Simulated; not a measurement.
## How far is PAW off for LaOF?

```
CELL_PARAMETERS angstrom
4.08470 0.00000 0.00000
0.00000 4.08470 0.00000
0.00000 0.00000 5.82950
ATOMIC_POSITIONS crystal
La 0.50000 0.00000 0.78490
La 0.00000 0.50000 0.21510
O 0.00000 0.00000 0.00000
O 0.50000 0.50000 0.00000
F 0.00000 0.00000 0.50000
F 0.50000 0.50000 0.50000
```

Atom numbers follow the list: La1, La2, O3, O4, F5, F6.

The cell is COD entry 7037053, as deposited and not checked against the literature; nothing was relaxed.

No spin–orbit coupling, which matters for the heavy atoms here.

Methods: DFT, PBE, PAW with the program's default frozen-core files, scalar-relativistic; DFT, PBE, all-electron PAW with datasets made for the crystal, scalar-relativistic; DFT, PBE, all-electron LAPW, scalar-relativistic.

For PAW: a Γ-centred 6×6×4 k mesh, Fermi–Dirac smearing of 0.02 eV, cutoff 420 eV, no spin polarisation. The crystal-made all-electron datasets (AE datasets) take a cutoff of 360 eV at this cell. LAPW targets a basis error of 1 meV/atom. The runs share mesh, smearing and spin set-up. Plane-wave (PAW) pressures include the program's estimate of the Pulay term.

Stress and pressure are positive in compression.

No spin–orbit coupling: at heavy atoms the gradients can be off by tens of per cent for that reason.

Levels count from the top of the valence band.

```csv
quantity,PAW,AE datasets,LAPW
pressure (GPa),1.10,1.12,1.12
stress xx (GPa),0.99,1.01,1.01
stress zz (GPa),1.33,1.36,1.36
"force on La1, z (eV/Å)",0.039,0.037,0.037
band gap (eV),4.602,4.609,4.609
highest filled level at X (eV),-0.425,-0.425,-0.425
lowest empty level at X (eV),4.864,4.872,4.872
highest filled level at Γ (eV),-0.343,-0.342,-0.342
lowest empty level at Γ (eV),4.914,4.920,4.920
highest filled level at M (eV),-0.316,-0.315,-0.315
lowest empty level at M (eV),4.777,4.781,4.781
field gradient Vzz at La1 (10²¹ V/m²),3.70,3.73,–
field gradient Vzz at F5 (10²¹ V/m²),0.13,0.13,–
```

PAW's pressure differs from the LAPW value by -0.02 GPa.

Timing: 3 timed runs behind this (inputs of 6 atoms) took 18 to 29 s of wall time each, on 2 threads (processor not recorded). The program was a development build.
